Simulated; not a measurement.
EuAl2Ge2

Method: PBE, scalar-relativistic; collinear spin; PAW, 420 eV, 8×8×4 k-mesh, Gaussian smearing of 0.05 eV. The datasets are the program's generated set soft_2.

```xyz
5
Lattice="4.2578 0.0000 0.0000 -2.1289 3.6874 0.0000 0.0000 0.0000 7.1176" Properties=species:S:1:pos:R:3 pbc="T T T"
Eu    0.0000    0.0000    0.0000
Al    0.0000    2.4583    4.4971
Al    2.1289    1.2291    2.6206
Ge    0.0000    2.4583    1.8709
Ge    2.1289    1.2291    5.2467
```

The chain of runs began from a measured cell (COD), expanded in volume.

Magnetic state: ferromagnetic, site spin moments Eu 6.71 μB.

Q: Which orbitals carry the states at the Fermi level, and how many states are there?

A: Within 0.1 eV of it: Eu 4f 63 %, Ge 4p 14 %, Eu 5d 10 % (shares among the projected shells). The Fermi level sits on a steep edge: the density of states is 3.7, 1.5 and 1.0 states/eV per cell at −0.1, 0 and +0.1 eV.

Density of states (tetrahedra, averaged over 0.5 eV; states/eV per cell of 5 atoms; energy in eV from the Fermi level; projections on Löwdin-orthogonalised atomic orbitals, summed over sites):

```csv
E,total,Ge 4p,Al 3p,Eu 4f up,Eu 4f down,Eu 5d up
-6.10,0.0,0.0,0.0,0.0,0.0,0.0
-5.60,2.0,0.8,0.2,0.0,0.0,0.1
-5.10,2.2,0.9,0.2,0.0,0.0,0.1
-4.60,2.1,0.8,0.2,0.0,0.0,0.1
-4.10,1.3,0.5,0.3,0.0,0.0,0.0
-3.60,1.1,0.5,0.4,0.0,0.0,0.0
-3.10,1.8,0.8,0.6,0.0,0.0,0.1
-2.60,3.8,1.8,1.3,0.0,0.0,0.2
-2.10,2.8,1.4,0.8,0.0,0.0,0.2
-1.60,3.4,1.9,0.6,0.1,0.0,0.3
-1.10,2.7,1.6,0.4,0.2,0.0,0.2
-0.60,1.4,0.5,0.1,0.6,0.0,0.0
-0.10,13.7,0.4,0.2,12.6,0.0,0.3
0.40,1.2,0.2,0.2,0.1,0.0,0.2
0.90,1.9,0.2,0.4,0.0,0.0,0.4
1.40,2.5,0.3,0.5,0.0,0.0,0.5
1.90,3.3,0.4,0.8,0.0,0.1,0.5
2.40,3.7,0.5,0.9,0.0,0.1,0.7
2.90,4.4,0.6,1.1,0.0,0.2,0.8
3.40,4.4,0.6,1.0,0.0,0.4,0.6
3.90,4.8,0.5,0.8,0.0,1.6,0.6
4.40,12.9,0.5,0.7,0.0,9.2,1.1
4.90,4.7,0.5,0.8,0.0,1.5,0.3
5.40,4.3,0.5,1.0,0.0,0.4,0.3
5.90,3.6,0.5,1.1,0.0,0.1,0.4
```

Without a U the 4f levels of Eu lie too near the Fermi level, so their share of the states there, and what hangs on it, is overstated. Scalar-relativistic only: spin–orbit splittings of the heavy atoms' levels are missing. The run wasn't fully tested for a lower electronic state. Site moments are of spin, integrated over atomic spheres.

Run time: the run behind this (5 atoms in its input, 3 SCF iterations) needed 35 s of wall time on 4 threads of Arm Neoverse V2, with a peak memory of 0.98 GiB. Command: `dft run input.yaml --threads 4 --pin off --max-ram 7168MiB --backend cpu --events-out ev --progress --plain --runs-dir out`. The host was shared, so the time is rough. The program was a development build.
